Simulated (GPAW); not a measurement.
Crystal: C.

```
C
1.0
     0.00000    1.78337    1.78337
     1.78337    0.00000    1.78337
     1.78337    1.78337    0.00000
C
2
Direct
  0.75000 0.75000 0.75000
  0.50000 0.50000 0.50000
```

This isn't the form of C at room conditions, which is graphite.

Base run:

```yaml
Program: GPAW 26.7.0
Functional: SCAN
Potentials_or_basis: GPAW PAW data sets (gpaw-data 1.2.1)
Cutoff: 800 eV
Basis: pw
k_mesh: 13 × 13 × 13
Occupations: fermi-dirac, width 0.05 eV
Spin: no spin polarisation
```

Its results: band gap on the k mesh 4.54 eV, indirect (least direct gap 6.14 eV).

After a change of settings the same cell gave: band gap on the k mesh 4.12 eV, indirect (least direct gap 5.59 eV). Which change was it?
A. functional from SCAN to vdW-DF-cx
B. functional from SCAN to HSE06; cutoff from 800 eV to 600 eV; k mesh from 13 × 13 × 13 to 8 × 8 × 8
C. functional from SCAN to r2SCAN

A.

Runs at the PBE level aren't shown here.

Timing: 8 timed runs behind this (inputs of 2 atoms) needed 40 s to 27 min of wall time each (median 41 s), on 1 to 4 threads or MPI ranks of Arm Neoverse N1 or Intel Xeon Platinum 8259CL (Skylake/Cascade Lake). The hosts were shared, so the times are rough.
